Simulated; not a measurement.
**K2OsCl6, single run**

Run with:

```bash
dft run input.yaml --threads 1 --pin off --max-ram 2560MiB --backend cpu --events-out ev --progress --plain --runs-dir out
```

input.yaml:

```yaml
crystal:
  lattice:
    - [0.0, 4.933633, 4.933633]
    - [4.933633, 0.0, 4.933633]
    - [4.933633, 4.933633, 0.0]
  atoms:
    - { symbol: K, position: [0.25, 0.25, 0.25] }
    - { symbol: K, position: [0.75, 0.75, 0.75] }
    - { symbol: Os, position: [0.0, 0.0, 0.0] }
    - { symbol: Cl, position: [0.757, 0.243, 0.243] }
    - { symbol: Cl, position: [0.243, 0.757, 0.243] }
    - { symbol: Cl, position: [0.243, 0.757, 0.757] }
    - { symbol: Cl, position: [0.757, 0.243, 0.757] }
    - { symbol: Cl, position: [0.243, 0.243, 0.757] }
    - { symbol: Cl, position: [0.757, 0.757, 0.243] }
  symmetry: { tolerance: 0.0003 }
kpoints:
  mp_grid: { grid: [3, 3, 3], shift: [0, 0, 0] }
magnetization:
  spin_polarized: false
scf:
  occupations: { method: fermi_dirac }
  mixing: { algorithm: msr1, beta: 0.3, ndim: 8 }
hamiltonian:
  pseudopotentials: { kind: paw, source: jth }
  xc: pbe
basis:
  ecutwfc: 420
output:
  forces: true
  stress: true
  eigenvalues: true
```

Origin of the cell: a database entry, scaled a little.

The smearing width isn't typed, so it takes its default of 0.1 eV.

Output (shortened):

```
Warning: basis.ecutwfc = 420 eV is below the records' recommended 930 eV, and the density's cutoff is lower with it unless basis.ecutrho_ratio is high enough to keep the records' density cuto […]
Warning: <dir> the checks of this K dataset prove no rule for summing its radial tables, as where they were carried onto another mesh than they were made on, and Gregory's rule is taken, unde […]
Warning: <dir> the checks of this Os dataset prove no rule for summing its radial tables, as where they were carried onto another mesh than they were made on, and Gregory's rule is taken, und […]
Warning: <dir> the checks of this Cl dataset prove no rule for summing its radial tables, as where they were carried onto another mesh than they were made on, and Gregory's rule is taken, und […]
Pseudopotentials: kind: paw
Pseudopotential: K, paw, valence charge 9, recommended cutoff 690 eV (normal), K.paw
Pseudopotential: Os, paw, valence charge 8, recommended cutoff 600 eV (normal), Os.paw
Pseudopotential: Cl, paw, valence charge 7, recommended cutoff 930 eV (normal), Cl.paw
Functional definition: PBE
  exchange = pbe_x(kappa = kappa, mu = beta*pi^2/3)
  correlation = pbe_c(beta = beta)
Crystal: 9 atoms, lattice volume = 240.177 Å³
[… 11 lines left out …]
Initial density: superposition of atomic densities (chi_scale 0.1, normalization cell, long waves kept (reshape's long-wave potential 0.01 eV rms))
Functional: x = pbe(κ = 0.804, μ = 0.219515), c = pbe(β = 0.066725)
SCF iter   1: F=—  HF=-19060.369058 eV  Δρ=7.65e-2  dr2=1.51e1  defer=1
SCF iter   2: F=—  HF=-19057.932989 eV  Δρ=5.42e-2  dr2=8.30e0  defer=6
SCF iter   3: F=—  HF=-19054.624727 eV  Δρ=1.31e-2  dr2=1.04e0  defer=6
SCF iter   4: F=—  HF=-19054.201716 eV  Δρ=8.01e-3  dr2=3.65e-1  defer=8
[… 3 lines left out …]
SCF iter   8: F=—  HF=-19054.108165 eV  Δρ=1.72e-4  dr2=1.80e-4  defer=5
SCF iter   9: F=—  HF=-19054.108265 eV  Δρ=5.54e-5  dr2=1.22e-5  defer=5
SCF iter  10: F=—  HF=-19054.108825 eV  Δρ=2.24e-5  dr2=1.01e-6  defer=5
SCF iter  11: F=-19054.108826 eV  HF=-19054.108825 eV  Δρ=3.82e-6  dr2=4.61e-8
SCF 1 converged in 11 iterations: F = -19054.108826 eV  dr2 = 4.61e-8
SCF converged after 11 iterations
Free energy (F): -19054.108826 eV
Harris-Foulkes:  -19054.108825 eV  (|F-HF|=5.71e-8)
Internal energy: -19053.821016 eV  (E = F + TS)
E sigma→0 (E₀):  -19053.964921 eV
Entropy (-TS):   -0.287810 eV (-31.979 meV/atom)
[… 21 lines left out …]
  atom   5  Cl    -0.000000    -0.709867     0.000000
  atom   6  Cl     0.709867     0.000000    -0.000000
  atom   7  Cl    -0.000000     0.709867    -0.000000
  atom   8  Cl     0.000000    -0.000000    -0.709867
  atom   9  Cl    -0.000000    -0.000000     0.709867
  max |Σ_I F_I| component: 2.21e-16 eV/Å
--- Stress (GPa, compression-positive) ---
       -1.569059       0.000000      -0.000000
       -0.000000      -1.569059       0.000000
       -0.000000      -0.000000      -1.569059
  P = ⅓ Tr σ = -1.5691 GPa (-15.691 kbar)
```

Caveats: no moments, though an odd count or open d shells may carry them; no spin-orbit coupling, though heavy elements are present; settings drawn outside the advised range, so the result may not be the system's; the cutoff lies below the datasets' advice; the k mesh is coarse if the cell is a metal.

The run took 3.6 s on 1 thread of Intel(R) Xeon(R) Platinum 8488C (Sapphire Rapids), with other jobs on the host, peak memory 0.42 GiB, from the program's own first density.
